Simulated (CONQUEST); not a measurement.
# ZnSe (Stilleite) (F-43m) in CONQUEST: further runs

One crystal, ZnSe (Stilleite), is run at these levels: PBEsol; tasks: equation of state.

Program: CONQUEST 1.3. These are calculated values, not measurements. Logs are shortened: lines on timing, memory, paths and dates and some standing lists are left out, and cuts for length are marked.

## Step 1: The crystal as given

It takes space group F-43m (No. 216, cubic). The conventional cell has a = 5.668 Å, b = 5.668 Å, c = 5.668 Å, α = 90.00°, β = 90.00°, γ = 90.00°. Around Se (site symmetry -43m) lie 4 Zn at 2.45 Å. Zn (site symmetry -43m) has 4 Se at 2.45 Å as nearest neighbours.

## Step 2: Equation of state, PBEsol, 21.39 Å³/atom (volume scaled by 0.94)

Contents of Conquest_input:

```
IO.Title ZnSe
IO.Coordinates coords.dat
IO.FractionalAtomicCoords T
IO.Iprint 2
IO.Iprint_init 1
General.NumberOfSpecies 2
General.PseudopotentialType hamann
AtomMove.TypeOfRun static
AtomMove.FullStress T
Grid.PointsAlongX 40
Grid.PointsAlongY 40
Grid.PointsAlongZ 60
DM.SolutionMethod diagon
Diag.MPMesh T
Diag.GammaCentred T
Diag.MPMeshX 7
Diag.MPMeshY 7
Diag.MPMeshZ 5
Diag.kT 0.00183747
minE.SCTolerance 1e-6
SC.MaxIters 100
IO.AtomChargeOutput T
%block ChemicalSpeciesLabel
1 78.960 Se
2 65.390 Zn
%endblock
```

Contents of coords.dat:

```
    7.4186636050     0.0000000000     0.0000000000
    0.0000000000     7.4186636050     0.0000000000
    0.0000000000     0.0000000000    10.4915746850
4
  0.0000000000   0.5000000000   0.2500000000 1 T T T
  0.5000000000   0.0000000000   0.7500000000 1 T T T
  0.0000000000   0.0000000000   0.0000000000 2 T T T
  0.5000000000   0.5000000000   0.5000000000 2 T T T
```

Potentials or basis: PseudoDojo NC PBEsol, DZP, grid of 40 × 40 × 60 points.

The run is started by

```
> Conquest
```

Standard output:

```text
Simulation cell dimensions:     7.4187 a0 x     7.4187 a0 x    10.4916 a0

      Atomic coordinates (a0)
         Atom         X         Y         Z  Species
            1    0.0000    3.7093    2.6229        1
            2    3.7093    0.0000    7.8687        1
            3    0.0000    0.0000    0.0000        2
            4    3.7093    3.7093    5.2458        2

         Monkhorst-Pack mesh:   7 x   7 x   5 gamma-centred
        This calculation includes non-local pseudopotentials,
         with a maximum core radius of      6.36632333

    Job title: ZnSe
    Job to be run: static calculation

[... 5 lines left out ...]
      Using Fermi-Dirac smearing

    Integration grid size:     40 x   40 x   60

    Integration grid spacing:  0.185 a0 x 0.185 a0 x 0.175 a0

    Number of species:  2
    --------------------------------------------------------
    |   #  mass (au)  Charge (e)  SF Rad (a0)  NSF  Label  |
    --------------------------------------------------------
    |   1     78.960      16.000        6.677   18  Se     |
    |   2     65.390      20.000        6.491   19  Zn     |
    --------------------------------------------------------
          SCF tolerance:                 0.00000100
          SCF iterations:               100

    LibXC version:  6. 2. 2
    Using the GGA functional Perdew, Burke & Ernzerhof SOL
    Using the GGA functional Perdew, Burke & Ernzerhof SOL

           radial cut-off to be used is taken to be max PAO cut-off radius for this species:    6.366323

           greatest ang. mom. for making density from PAOs:  2

           radial cut-off to be used is taken to be max PAO cut-off radius for this species:    6.252882

           greatest ang. mom. for making density from PAOs:  2
    Minimum blocs/proc is     1500. Maximum blocs/proc is     1500
    set_atom_dens: In set_atomic_density, electrons :      72.000000000000
 matrix_size & matrix_size_padH =           74          74

    Screened ion int: energy:    -544.887171860924 Ha

    new_SC_potl: Starting.  Tolerance:  0.10000E-05

    PulayMixSC: Starting Pulay mixing, A_up =  0.500 A_dn =  0.500
    PulayMixSC: Spin non-polarised calculation.
          Harris-Foulkes Energy            :      -660.115937394630237 Ha
          (TS=0 as O(N) or entropic contribution is negligible)
          DFT Total Energy                 :      -660.056519932055721 Ha
          Total number of electrons        :        72.000000000002146
    PulayMixSC: Pulay iteration     1 residual:              0.14144E-02
          Harris-Foulkes Energy            :      -660.089399337953978 Ha
          (TS=0 as O(N) or entropic contribution is negligible)
          DFT Total Energy                 :      -660.087935045212134 Ha
          Total number of electrons        :        72.000026293015949
    PulayMixSC: Pulay iteration     2 residual:              0.53186E-03
          Harris-Foulkes Energy            :      -660.088618739308458 Ha
          (TS=0 as O(N) or entropic contribution is negligible)
          DFT Total Energy                 :      -660.088484036613409 Ha
          Total number of electrons        :        72.000039063748915
    PulayMixSC: Pulay iteration     3 residual:              0.25399E-03
          Harris-Foulkes Energy            :      -660.088500258967656 Ha
          (TS=0 as O(N) or entropic contribution is negligible)
          DFT Total Energy                 :      -660.088499055128864 Ha
          Total number of electrons        :        72.000054011133471
    PulayMixSC: Pulay iteration     4 residual:              0.14173E-04
          Harris-Foulkes Energy            :      -660.088499393687471 Ha
          (TS=0 as O(N) or entropic contribution is negligible)
          DFT Total Energy                 :      -660.088499281603163 Ha
          Total number of electrons        :        72.000054293033827
    PulayMixSC: Pulay iteration     5 residual:              0.56646E-05
          Harris-Foulkes Energy            :      -660.088499297997487 Ha
          (TS=0 as O(N) or entropic contribution is negligible)
          DFT Total Energy                 :      -660.088499295530823 Ha
          Total number of electrons        :        72.000054538028024
    PulayMixSC: Pulay iteration     6 residual:              0.35184E-06
    PulayMixSC: Reached SCF tolerance of  0.35184E-06 after      6 iterations
      | Number of electrons      =        72.000055
      |* band energy as 2Tr[K.H] =      -109.415878240244936 Ha
      |  screened ion-ion energy =      -544.887171860924354 Ha
      |  Ha correction           =         2.436872096396819 Ha
      |  XC correction           =        -8.222329865197473 Ha
      |* Harris-Foulkes energy   =      -660.088499297997487 Ha
      |* DFT total energy        =      -660.088499295530823 Ha
      |  estimated accuracy      =        -0.000000002466663 Ha

    force: Forces on atoms (Ha/a0)
    force:  Atom   X              Y              Z
    force:     1  -0.0000000000  -0.0000000000  -0.0000000000
    force:     2  -0.0000000000   0.0000000000  -0.0000000000
    force:     3  -0.0000000000  -0.0000000000  -0.0000000000
    force:     4  -0.0000000000   0.0000000000  -0.0000000000

    force: Maximum force :        0.00000000(Ha/a0) on atom         3 in z direction
    force: Force Residual:        0.00000000 Ha/a0
    force: Total stress:         -5.67643677     0.00000000     0.00000000 GPa
                             0.00000000    -5.67643677     0.00000000
                             0.00000000     0.00000000    -5.47163453
    force: Average pressure:      5.60816936 GPa

    force: Finished force
    get_E_and_F: Change in energy during last step of electronic optimisation:  0.95690E-07

    BIBLIOGRAPHY: Please consider citing the following references in the conquest.bib file

    CONQUEST:         Bowler2002pt, Miyazaki2004, Nakata2020
    Basis:            Bowler2019
    DM:               Bowler:2006xr
    Pseudopotentials: Hamann2013, Bowler2019
    XC references from LibXC:
```

It took 34 s on 1 thread of Intel Xeon 6975P-C (Granite Rapids), shared host; peak memory 0.6 GiB.

What came out:

```
Free energy            : -17961.9231 eV
Pressure               : 5.6 GPa
Band gap on the k mesh : 1.71 eV
Mulliken charges       : Se -0.03; Zn +0.03 e
```

Caveat: Mulliken charges move with the basis; an odd mesh through Γ misses points on the zone boundary, where band edges often lie; the basis of atomic orbitals isn't converged, which shifts pressures, moduli and gaps; the run breaks the cell's symmetry a little.

## Step 3: Equation of state, PBEsol, 21.85 Å³/atom (volume scaled by 0.96)

Conquest_input is that of step 2.

Contents of coords.dat:

```
    7.4709094363     0.0000000000     0.0000000000
    0.0000000000     7.4709094363     0.0000000000
    0.0000000000     0.0000000000    10.5654614481
4
  0.0000000000   0.5000000000   0.2500000000 1 T T T
  0.5000000000   0.0000000000   0.7500000000 1 T T T
  0.0000000000   0.0000000000   0.0000000000 2 T T T
  0.5000000000   0.5000000000   0.5000000000 2 T T T
```

Potentials or basis: PseudoDojo NC PBEsol, DZP, grid of 40 × 40 × 60 points.

The run is started by

```
> Conquest
```

Wall time 34 s (1 thread of Intel Xeon 6975P-C (Granite Rapids), shared host); peak memory 0.61 GiB.

Results (log left out):

```yaml
Free_energy: -17961.9766 eV
Pressure: 3.8 GPa
Band_gap_on_the_k_mesh: 1.60 eV
Mulliken_charges: Se -0.05; Zn +0.05 e
```

Caveat: Mulliken charges move with the basis; an odd mesh through Γ misses points on the zone boundary, where band edges often lie; the basis of atomic orbitals isn't converged, which shifts pressures, moduli and gaps.

## Step 4: Equation of state, PBEsol, 22.30 Å³/atom (volume scaled by 0.98)

Conquest_input is that of step 3.

Contents of coords.dat:

```
    7.5224345778     0.0000000000     0.0000000000
    0.0000000000     7.5224345778     0.0000000000
    0.0000000000     0.0000000000    10.6383290021
4
  0.0000000000   0.5000000000   0.2500000000 1 T T T
  0.5000000000   0.0000000000   0.7500000000 1 T T T
  0.0000000000   0.0000000000   0.0000000000 2 T T T
  0.5000000000   0.5000000000   0.5000000000 2 T T T
```

The run is started by

```
> Conquest
```

Wall time 33 s (1 thread of Intel Xeon 6975P-C (Granite Rapids), shared host); peak memory 0.59 GiB.

Results (log left out):

```yaml
Free_energy: -17962.0113 eV
Pressure: 2.3 GPa
Band_gap_on_the_k_mesh: 1.49 eV
Mulliken_charges: Se -0.07; Zn +0.07 e
```

Caveat: Mulliken charges move with the basis; an odd mesh through Γ misses points on the zone boundary, where band edges often lie; the basis of atomic orbitals isn't converged, which shifts pressures, moduli and gaps.

## Step 5: Equation of state, PBEsol, 22.76 Å³/atom

Conquest_input is that of step 4.

Contents of coords.dat:

```
    7.5732633803     0.0000000000     0.0000000000
    0.0000000000     7.5732633803     0.0000000000
    0.0000000000     0.0000000000    10.7102117839
4
  0.0000000000   0.5000000000   0.2500000000 1 T T T
  0.5000000000   0.0000000000   0.7500000000 1 T T T
  0.0000000000   0.0000000000   0.0000000000 2 T T T
  0.5000000000   0.5000000000   0.5000000000 2 T T T
```

The run is started by

```
> Conquest
```

Wall time 33 s (1 thread of Intel Xeon 6975P-C (Granite Rapids), shared host); peak memory 0.59 GiB.

Results (log left out):

```
Free energy            : -17962.0298 eV
Pressure               : 1.0 GPa
Band gap on the k mesh : 1.39 eV
Mulliken charges       : Se -0.08; Zn +0.08 e
```

Caveat: Mulliken charges move with the basis; an odd mesh through Γ misses points on the zone boundary, where band edges often lie; the basis of atomic orbitals isn't converged, which shifts pressures, moduli and gaps.

## Step 6: Equation of state, PBEsol, 23.21 Å³/atom (volume scaled by 1.02)

Conquest_input is that of step 5.

Contents of coords.dat:

```
    7.6234189041     0.0000000000     0.0000000000
    0.0000000000     7.6234189041     0.0000000000
    0.0000000000     0.0000000000    10.7811424059
4
  0.0000000000   0.5000000000   0.2500000000 1 T T T
  0.5000000000   0.0000000000   0.7500000000 1 T T T
  0.0000000000   0.0000000000   0.0000000000 2 T T T
  0.5000000000   0.5000000000   0.5000000000 2 T T T
```

Potentials or basis: PseudoDojo NC PBEsol, DZP, grid of 40 × 40 × 60 points.

The run is started by

```
> Conquest
```

It took 32 s on 1 thread of Intel Xeon 6975P-C (Granite Rapids), shared host; peak memory 0.56 GiB.

Results (log left out):

| Property | Result |
| --- | --- |
| Free energy | -17962.0336 eV |
| Pressure | -0.3 GPa |
| Band gap on the k mesh | 1.30 eV |
| Mulliken charges | Se -0.10; Zn +0.10 e |

Caveat: Mulliken charges move with the basis; an odd mesh through Γ misses points on the zone boundary, where band edges often lie; the basis of atomic orbitals isn't converged, which shifts pressures, moduli and gaps.

## Step 7: Equation of state, PBEsol, 23.67 Å³/atom (volume scaled by 1.04)

Conquest_input is that of step 6.

Contents of coords.dat:

```
    7.6729230113     0.0000000000     0.0000000000
    0.0000000000     7.6729230113     0.0000000000
    0.0000000000     0.0000000000    10.8511517858
4
  0.0000000000   0.5000000000   0.2500000000 1 T T T
  0.5000000000   0.0000000000   0.7500000000 1 T T T
  0.0000000000   0.0000000000   0.0000000000 2 T T T
  0.5000000000   0.5000000000   0.5000000000 2 T T T
```

The run is started by

```
> Conquest
```

It took 32 s on 1 thread of Intel Xeon 6975P-C (Granite Rapids), shared host; peak memory 0.57 GiB.

Results (log left out):

```
Free energy            : -17962.0240 eV
Pressure               : -1.4 GPa
Band gap on the k mesh : 1.21 eV
Mulliken charges       : Se -0.11; Zn +0.11 e
```

Caveat: Mulliken charges move with the basis; an odd mesh through Γ misses points on the zone boundary, where band edges often lie; the basis of atomic orbitals isn't converged, which shifts pressures, moduli and gaps; the run breaks the cell's symmetry a little.

## Step 8: Equation of state, PBEsol, 24.12 Å³/atom (volume scaled by 1.06)

Conquest_input is that of step 7.

Contents of coords.dat:

```
    7.7217964501     0.0000000000     0.0000000000
    0.0000000000     7.7217964501     0.0000000000
    0.0000000000     0.0000000000    10.9202692658
4
  0.0000000000   0.5000000000   0.2500000000 1 T T T
  0.5000000000   0.0000000000   0.7500000000 1 T T T
  0.0000000000   0.0000000000   0.0000000000 2 T T T
  0.5000000000   0.5000000000   0.5000000000 2 T T T
```

The run is started by

```
> Conquest
```

Run time: 26 s. Hardware: 1 thread of Intel Xeon 6975P-C (Granite Rapids), shared host; peak memory 0.54 GiB.

It converged, with:

```
Free energy            : -17962.0026 eV
Pressure               : -2.5 GPa
Band gap on the k mesh : 1.13 eV
Mulliken charges       : Se -0.12; Zn +0.12 e
```

Caveat: Mulliken charges move with the basis; an odd mesh through Γ misses points on the zone boundary, where band edges often lie; the basis of atomic orbitals isn't converged, which shifts pressures, moduli and gaps; the run breaks the cell's symmetry a little.

## Step 9: Equation of state, PBEsol

Potentials or basis: PseudoDojo NC PBEsol, DZP, grid of 40 × 40 × 60 points.

No new run: the results of the series are fitted here.

Results:

```yaml
Equilibrium_volume: 23.10 Å³/atom
Bulk_modulus: 61 GPa
Pressure_derivative_of_the_bulk_modulus: "4.5 (rough: it moves with the points fitted)"
```

Energy against volume, from the lowest point:
```
volume (Å³/atom)  energy (meV/atom)
          21.391              27.62
          21.846              14.25
          22.301               5.58
          22.757               0.94
          23.212               0.00
          23.667               2.40
          24.122               7.76
```

Caveat: the DZP basis gives volumes some 2 % larger than converged bases do, and moduli off by several per cent; the basis of atomic orbitals isn't converged, which shifts pressures, moduli and gaps.

## Step 10: For comparison

An earlier run on the cell as given: functional PBE; potentials or basis PseudoDojo NC PBE, DZP, grid cutoff 120 Ha; k mesh 7 × 7 × 5; occupations fermi-dirac, width 0.05 eV; no spin polarisation.

* Pressure: 4.3 GPa
* Band gap on the k mesh: 1.49 eV
* Mulliken charges: Se -0.11; Zn +0.11 e
